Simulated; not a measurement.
## Energy landscape near a AgAu$_{3}$ structure

Method: DFT PBE, scalar-relativistic, plane waves, PAW.

Plane waves to 420 eV, a k mesh through Γ of 10×10×10 on the computed 4-atom cell and Gaussian smearing (0.10 eV); no spin polarisation.

Reference cell:

```yaml
crystal:
  lattice:
    - [4.12163, 0.00000, 0.00000]
    - [0.00000, 4.12163, 0.00000]
    - [0.00000, 0.00000, 4.12163]
  atoms:
    - { symbol: Ag, position: [0.50000, 0.50000, 0.50000] }
    - { symbol: Au, position: [0.50000, 0.00000, 0.00000] }
    - { symbol: Au, position: [0.00000, 0.50000, 0.00000] }
    - { symbol: Au, position: [0.00000, 0.00000, 0.50000] }
```

Each variant moves atoms of this cell by the vectors given, if any (Å), and then applies a symmetric strain (tensor components, Cartesian axes). The reference cell isn't relaxed at this level. Energies are per atom at zero smearing, counted from the lowest variant. Pressure is positive in compression.

1. strain (xx yy zz yz xz xy, %) -3.61 -3.61 -3.61 0.00 0.00 0.00
2. strain (xx yy zz yz xz xy, %) -0.74 -0.74 -0.74 0.00 0.00 0.00
3. strain (xx yy zz yz xz xy, %) -2.22 -2.22 -2.22 0.00 0.00 0.00
4. strain (xx yy zz yz xz xy, %) -0.94 -0.94 -0.94 0.00 0.00 0.00
5. strain (xx yy zz yz xz xy, %) 1.28 0.47 -0.62 -0.42 0.25 -0.25; moves: Ag1 (-0.077, -0.167, 0.071); Au2 (0.032, 0.127, -0.017); Au3 (0.075, -0.056, 0.055); Au4 (-0.029, 0.097, -0.108)
6. strain (xx yy zz yz xz xy, %) -2.98 -2.98 -2.98 0.00 0.00 0.00
7. strain (xx yy zz yz xz xy, %) -2.57 -2.57 -2.57 0.00 0.00 0.00

**Question.** Order the variants by energy, lowest first.

**Answer.** 2 (0.0 meV/atom), 4 (4.6 meV/atom), 3 (48.9 meV/atom), 7 (66.5 meV/atom), 6 (89.8 meV/atom), 5 (99.3 meV/atom), 1 (133.0 meV/atom).

**Question.** Order them by pressure, highest first.

**Answer.** 1 (24.63 GPa), 6 (19.84 GPa), 7 (17.01 GPa), 3 (14.69 GPa), 4 (7.42 GPa), 5 (6.45 GPa), 2 (6.38 GPa).

Spin–orbit coupling is left out, which can shift energies with elements as heavy as these.

Cost: 7 timed runs behind this (PBE single point; inputs of 4 atoms) took 4.3 to 74 s of wall time each (median 5.6 s), on one thread (processor not recorded). The program was a development build.
